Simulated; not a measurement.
# Relaxation of BP

Theory: DFT PBE, scalar-relativistic, plane waves, PAW. Settings: 420 eV cutoff, 12×12×8 k-mesh, Gaussian smearing of 0.02 eV, no spin polarisation.

What was changed: relaxed at 50 GPa.

Other phases may be more stable at this pressure.

Command:

```bash
dft run input.yaml --threads 1 --pin off --max-ram 2560MiB --backend cpu --events-out ev --progress --plain --runs-dir out
```

Input:

```yaml
crystal:
  lattice:
    - [2.9893727299, 0.0, 0.0]
    - [-1.494686365, 2.5888727255, 0.0]
    - [0.0, 0.0, 4.9657281276]
  atoms:
    - { symbol: B, position: [0.6666666667, 0.3333333333, 0.5007960891] }
    - { symbol: B, position: [0.3333333333, 0.6666666667, 0.0007960891] }
    - { symbol: P, position: [0.6666666667, 0.3333333333, 0.8742039109] }
    - { symbol: P, position: [0.3333333333, 0.6666666667, 0.3742039109] }
basis:
  ecutwfc: 420
kpoints:
  mp_grid: { grid: [12, 12, 8] }
hamiltonian:
  xc: pbe
scf:
  occupations: { method: gaussian, width: 0.02 }
output:
  forces: true
  stress: true
  eigenvalues: true
  write_density: true
  write_potential: true
  elf: true
  volumetric_format: npy
relax:
  adjacent_minimum: "off"
  f_tol: 0.008
  max_steps: 50
  cell: { stress_tol: 0.08, p_target: 50.0 }
```

F is the free energy. Steps run on the plane waves of an earlier cell, but the last one, and at times one on the way, on a freshly chosen basis, so a repeated geometry can differ a little in energy. The relaxation lowers the enthalpy F + PV at the target pressure, so F itself can rise.

Steps:

```csv
step,F − F(1) (eV),largest force component (eV/Å),V (Å³/atom),P (GPa)
1,0.0000,0.058,9.608,48.01
2,0.0460,0.025,9.569,49.29
3,0.0732,0.004,9.547,50.05
4,0.0718,0.002,9.548,50.01
5,0.0720,0.002,9.548,50.00
```

Relaxed structure:

```cif
data_structure
_symmetry_space_group_name_H-M 'P 1'
_symmetry_Int_Tables_number 1
_cell_length_a 2.9814
_cell_length_b 2.9814
_cell_length_c 4.9615
_cell_angle_alpha 90.000
_cell_angle_beta 90.000
_cell_angle_gamma 120.000
_cell_volume 38.19
loop_
_atom_site_label
_atom_site_type_symbol
_atom_site_fract_x
_atom_site_fract_y
_atom_site_fract_z
_atom_site_occupancy
B1 B 0.66667 0.33333 0.50116 1
B2 B 0.33333 0.66667 0.00116 1
P1 P 0.66667 0.33333 0.87384 1
P2 P 0.33333 0.66667 0.37384 1
```

It takes space group P6_3mc (No. 186, hexagonal). Conventional cell: a = 2.981 Å, b = 2.981 Å, c = 4.962 Å, α = 90.00°, β = 90.00°, γ = 120.00°. B (site symmetry 3m) has 4 P at 1.83 to 1.85 Å as nearest neighbours. Around P (site symmetry 3m) lie 4 B at 1.83 to 1.85 Å.

The run converged. Time: 24 s on 1 thread of Intel(R) Xeon(R) Platinum 8488C (Sapphire Rapids), on a shared host, peak memory 0.41 GiB.